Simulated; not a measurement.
Input and command of a calculation (plane waves; scalar-relativistic PAW potentials unless the input names others):

```yaml
crystal:
  lattice:
    - [2.898413667, 0.0, 0.0]
    - [-1.4492068335, 2.5100998663, 0.0]
    - [0.0, 0.0, 2.8276119036]
  atoms:
    - { symbol: W, position: [-0.0022774886, -0.0045549772, 0.0] }
    - { symbol: C, position: [0.7015258375, 0.403051675, 0.5] }
basis:
  ecutwfc: 420
kpoints:
  mp_grid: { grid: [24, 24, 22] }
hamiltonian:
  xc: pbesol
scf:
  occupations: { method: gaussian, width: 0.15 }
  max_iter: 5
output:
  forces: true
  eigenvalues: true
  stress: true
```

```bash
dft run input.yaml --threads 2 --pin off --max-ram 5120MiB --backend cpu --events-out ev --progress --plain --runs-dir out
```

Abridged log:
```
Pseudopotentials: kind: paw
Pseudopotential: W, paw, valence charge 14, recommended cutoff 420 eV (normal)
Pseudopotential: C, paw, valence charge 4, recommended cutoff 420 eV (normal)
Functional definition: PBEsol
Crystal: 2 atoms, lattice volume = 20.572 Å³
Basis set: ecut = 420 eV, 405 PW (Γ), exchange–correlation on 40×40×40 points (8 copies of the dense FFT grid, shifted against one another)
Bands: 13, of which v1, the nominal top of the filled ones, is band 9 counted from 1 (8 counted from 0)
Symmetry: 4 space group operations
Space group: Amm2 (ITA 38), of the structure as read, at distance tolerance 2.7e-5 Å
k-points: 1884 of 12672 (time reversal used)
Initial density: superposition of atomic densities (neutral atoms: chi_scale 0, normalization atom), corrected by the library's trained network
Initial wavefunctions: pseudopotential atomic-orbital guess
Functional: x = pbesol(κ = 0.804, μ = 0.12345679), c = pbesol(β = 0.046)
SCF iter   1: F=—  HF=-10503.435116 eV  |F-HF|=—  |Δ(HF+E_count)|=         —  Δρ=1.12e-2  dr2=2.02e-2  ethr=1.77e-3  ⟨swp⟩=5.1  Hψ=118481  notcnv=0
SCF iter   2: F=—  HF=-10503.434031 eV  |F-HF|=—  |Δ(HF+E_count)|=   1.08e-3  Δρ=7.04e-3  dr2=9.29e-3  ethr=1.12e-4  ⟨swp⟩=1.0  Hψ=39564  notcnv=0
SCF iter   3: F=—  HF=-10503.432478 eV  |F-HF|=—  |Δ(HF+E_count)|=   1.55e-3  Δρ=7.82e-4  dr2=8.25e-5  ethr=5.16e-5  ⟨swp⟩=3.3  Hψ=144677  notcnv=0
SCF iter   4: F=—  HF=-10503.432443 eV  |F-HF|=—  |Δ(HF+E_count)|=   3.49e-5  Δρ=2.25e-4  dr2=3.90e-6  ethr=4.58e-7  ⟨swp⟩=2.0  Hψ=121079  notcnv=0
SCF iter   5: F=—  HF=-10503.432444 eV  |F-HF|=—  |Δ(HF+E_count)|=   6.24e-7  Δρ=4.74e-5  dr2=3.06e-7  ethr=2.16e-8  ⟨swp⟩=1.0  Hψ=69118  notcnv=0
```

Question: What is wrong with this input?

Answer: The fault is too few SCF iterations (scf.max_iter: not typed → 5, the first being the value of the sound run). Setting it back cures it. The log, from which this was withheld above, says: «Error: did not converge after 5 iterations: dr2 = 3.06e-7 (threshold 1.00e-7), under the density mixer `msr1`, which `scf.mixing.algorithm: auto` chose by the deck's other keys (type `scf.mixing.algorithm: msr1` to keep it); raise `scf.max_iter`, which need not help a stalled SCF, or adjust the mixing (`scf.mixing`) or, under a smearing, its width (`scf.occupations.width` …» The run stopped without converging. A reference run from the same start on usual settings converged with pressure 6.06 GPa, largest force 3.295 eV/Å, no gap on the mesh.

It took 24 s on 2 threads of Intel(R) Xeon(R) Platinum 8259CL CPU @ 2.50GHz (Skylake/Cascade Lake), with other jobs on the host, peak memory 0.88 GiB.